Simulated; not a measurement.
Set up this calculation, as the native input.

```yaml
Task: single point
Functional: PBE
Potentials_or_basis: built-in PAW
Cutoff: "420 eV (not typed: the program's choice for these potentials)"
k_mesh: 10 × 10 × 10
Occupations: gaussian, width 0.019 eV
Spin: collinear spin, ferromagnetic start
Starting_moments: "[3.0, 0.0, 0.0, 0.0] μB"
```

NaFeO2:

```xyz
4
Lattice="1.5090 0.8712 5.3371 -1.5090 0.8712 5.3371 0.0000 -1.7424 5.3371" Properties=species:S:1:pos:R:3 pbc="T T T"
Fe    0.0000    0.0000    8.0056
Na    0.0000    0.0000    0.0000
O     0.0000    0.0000    3.7604
O     0.0000    0.0000   12.2508
```

The cell is a database's computed one.

These files were run (other wordings do the same):

input.yaml

```yaml
crystal:
  lattice:
    - [1.5090029946, 0.8712232851, 5.337054717]
    - [-1.5090029946, 0.8712232851, 5.337054717]
    - [0.0, -1.7424465703, 5.337054717]
  atoms:
    - { symbol: Fe, position: [0.5, 0.5, 0.5], spin: 3.0 }
    - { symbol: Na, position: [0.0, 0.0, 0.0] }
    - { symbol: O, position: [0.23486116, 0.23486116, 0.23486116] }
    - { symbol: O, position: [0.76513884, 0.76513884, 0.76513884] }
hamiltonian:
  xc: pbe
  pseudopotentials: { kind: paw }
magnetization:
  spin_polarized: true
kpoints:
  mp_grid: { grid: [10, 10, 10] }
scf:
  occupations: { method: gaussian, width: 0.019 }
output:
  forces: true
  stress: true
  eigenvalues: true
```

Potentials or basis: built-in PAW.

The run is started by

```bash
$ dft run input.yaml --threads 2 --pin off --max-ram 5632MiB --backend cpu --events-out ev --progress --plain --runs-dir out
```

It gave:

```yaml
Pressure: 5.5 GPa
Largest_force: 0.188 eV/Å
Band_gap_on_the_k_mesh: none (metal or under the smearing width)
Net_moment: 4.91 μB per cell
Absolute_moment: 4.92 μB per cell
Site_moments: Fe +3.79; Na +0.01; O +0.37 μB
```

Caveat: the pressure holds a Pulay correction of +0.6 GPa for the finite cutoff; a cell with one magnetic atom can't hold antiferromagnetic order, which such compounds often take; semilocal functionals often make such compounds metallic where correlation or magnetic order opens a gap, which also shifts bond lengths.

Wall time 9.3 s on 2 threads of Intel(R) Xeon(R) Platinum 8259CL CPU @ 2.50GHz (Skylake/Cascade Lake), on a shared host, peak memory 0.52 GiB.
